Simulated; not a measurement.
## TiAu: the effect of functional

The system is TiAu.

```
CELL_PARAMETERS angstrom
3.04505 0.00000 0.00000
-1.52252 2.63709 0.00000
0.00000 0.00000 4.64334
ATOMIC_POSITIONS crystal
Au 0.33333 0.66667 0.50000
Ti 0.00000 0.00000 0.00000
```

Measurements of this composition are mostly on another form, of space group No. 51.

The cell isn't the ideal one: volume scaled by 1.06.

Alike in all runs:

| Item | Value |
| --- | --- |
| Program | unnamed code |
| Task | single point |
| Potentials or basis | all-electron LAPW, scalar-relativistic |
| Cutoff | 228 eV (chosen from the basis error) |
| Basis error allowed | 0.001 eV/atom |
| k mesh | 10 × 10 × 6 |
| Occupations | fermi-dirac, width 0.05 eV |
| Spin | no spin polarisation |

| functional | pressure (GPa) |
| --- | --- |
| LDA | -16.6 |
| PBEsol | ? |
| r2SCAN | -9.7 |

Problem. What does the run with functional PBEsol give?

Solution. Pressure -12.9 GPa.

Time and hardware: 3 timed runs behind this (inputs of 2 atoms) needed 32 to 38 s of wall time each, on one thread of Arm Neoverse V2. The hosts were shared, and the program was a development build.
